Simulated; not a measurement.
SrMg2Bi2 (P-3m1) from a database of computed structures, relaxed with r2SCAN, was run in a plane-wave code under altered settings. All numbers are computed, without spin polarisation but where a row says otherwise.

```
CELL_PARAMETERS angstrom
4.81665 0.00000 0.00000
-2.40832 4.17134 0.00000
0.00000 0.00000 7.98813
ATOMIC_POSITIONS crystal
Sr 0.00000 0.00000 0.00000
Mg 0.66667 0.33333 0.37456
Mg 0.33333 0.66667 0.62544
Bi 0.66667 0.33333 0.74562
Bi 0.33333 0.66667 0.25438
```

The base run's other keys:
```yaml
kpoints:
  mp_grid: { grid: [6, 6, 2] }
hamiltonian:
  xc: pbe
scf:
  occupations: { method: fixed }
  n_extra_bands: 5
```

It takes 7 iterations with 3099 plane waves at 420 eV and 14 k points, and leaves a mean stress of +0.75 GPa. The gap over this mesh is 0.502 eV. It ran on 4 threads of Arm Neoverse N1, on a shared host.

Outcomes, with energy and stress as changes against the base:
```tsv
setting	outcome	ΔF (meV/atom)	Δ mean stress (GPa)	gap on the mesh (eV)	iterations	wall time
basis.ecutwfc: 750	converged	-0.8	0.00	0.502	7	5.2 s
scf.n_extra_bands: 1	converged	0.0	0.00	0.502	7	2.2 s
accuracy: low	converged	0.0	0.00	0.502	7	2.4 s
basis.ecutwfc: 500	converged	-0.6	0.00	0.502	7	3 s
scf.occupations: fermi_dirac 0.2	converged	-2.3	+0.04	0.503	7	2.2 s
basis.xc_grid: 3	converged	0.0	0.00	0.502	7	2.4 s
basis.ecutwfc: 250	converged, warned	+533	+0.30	0.436	8	1.5 s
hamiltonian.xc: lda	converged	–	-2.76	0.399	7	2.5 s
basis.ecutwfc: 600	converged	-0.7	0.00	0.502	7	3.8 s
basis.ecutwfc: 300	converged, warned	+48	+0.03	0.491	7	1.6 s
basis.ecutwfc: 0	refused	–	–	–	–	0.08 s
basis.ecutrho_ratio: 2	converged, warned	-0.4	+0.01	0.502	7	3.3 s
```
A dash marks a value that wasn't obtained or can't be compared. Stress is positive in compression. The base took 2.9 s.

- scf.occupations: fermi_dirac 0.2. The free energy moves by -2.3 meV an atom, the mean stress by +0.04 GPa and the gap on the mesh by +0.002 eV (to 0.503). The term −TS is -8.8 meV an atom. The width begins to be felt.
- basis.ecutwfc: 250. 1425 plane waves in place of 3099. The free energy moves by +533 meV an atom, the mean stress by +0.30 GPa and the gap on the mesh by -0.065 eV (to 0.436). The basis is too small: these are errors of the cutoff. Warned: cutoff below recommended.
- hamiltonian.xc: lda. The mean stress moves by -2.76 GPa and the gap on the mesh by -0.103 eV (to 0.399). It's another functional on the same cell, so totals aren't comparable.
- basis.ecutwfc: 300. 1883 plane waves in place of 3099. The free energy moves by +48 meV an atom, the mean stress by +0.03 GPa and the gap on the mesh by -0.011 eV (to 0.491). The basis is too small: these are errors of the cutoff. Warned: cutoff below recommended.
- basis.ecutwfc: 0. It is rejected at once. Error: invalid value for `basis.ecutwfc`: must be finite and > 0; got 0 eV
- basis.ecutrho_ratio: 2. Energy, stress and gap stay within 1 meV an atom, 0.1 GPa and 0.005 eV of the base. The result hardly depends on this setting here. Warned: cutoff below recommended.

Within 1 meV an atom, 0.1 GPa and 0.005 eV of the base stay: basis.ecutwfc: 750; scf.n_extra_bands: 1; accuracy: low; basis.ecutwfc: 500; basis.xc_grid: 3; basis.ecutwfc: 600; basis.ecutrho_ratio: 2.

Spin-orbit coupling is left out; in compounds of Pb, Bi, Tl or Hg it can lower a gap by up to about 1 eV, split its edges or invert the bands.
